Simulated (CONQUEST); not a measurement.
The system is Pb.

```
Pb
1.0
     4.86348    0.00000    0.00000
     0.00000    4.86348    0.00000
     0.00000    0.00000    6.87800
Pb
4
Cartesian
  0.0000 2.4317 5.1585
  2.4317 0.0000 1.7195
  0.0000 0.0000 0.0000
  2.4317 2.4317 3.4390
```

This isn't the form of Pb at room conditions, which is fcc.

* Program: CONQUEST 1.3
* Task: single point
* Functional: PBEsol
* Potentials or basis: PseudoDojo NC PBEsol, DZP, grid cutoff 120 Ha
* k mesh: 6 × 6 × 4
* Occupations: fermi-dirac, width 0.05 eV
* Spin: no spin polarisation

On this cell: pressure 0.3 GPa; largest force zero by symmetry; band gap on the k mesh none (metal or under the smearing width).

The same run follows on a disturbed copy (atoms moved at random, drawn with an rms of 0.05 Å):

```xyz
4
Lattice="4.8635 0.0000 0.0000 0.0000 4.8635 0.0000 0.0000 0.0000 6.8780" Properties=species:S:1:pos:R:3 pbc="T T T"
Pb    2.4037    4.8480    1.6887
Pb    4.8354    2.4162    5.1277
Pb    0.0679    0.0658    6.8515
Pb    2.4996    2.4975    3.4125
```

Q: What does the disturbed cell give?

A: The energy (extrapolated to zero smearing) moves by +19.6 meV/atom; pressure 0.5 GPa; largest force 0.649 eV/Å; band gap on the k mesh none (metal or under the smearing width).

Forces in eV/Å, atoms in the order of the input:
```
Pb   0.501  0.411  0.043
Pb   0.501  0.411  0.043
Pb  -0.499 -0.410 -0.044
Pb  -0.499 -0.410 -0.044
```

Caveats: the box holds several primitive cells, so bands are folded and the points are those of the box's own zone; the basis of atomic orbitals isn't converged, which shifts pressures, moduli and gaps; the run breaks the cell's symmetry a little (some runs).

Timing: of two timed runs behind this (PBEsol single point), the shorter needed 28 s of wall time and the longer 29 s, on one thread of Intel Xeon 6975P-C (Granite Rapids). Launch command: `OMP_NUM_THREADS=1 Conquest`. The hosts were shared with other jobs.
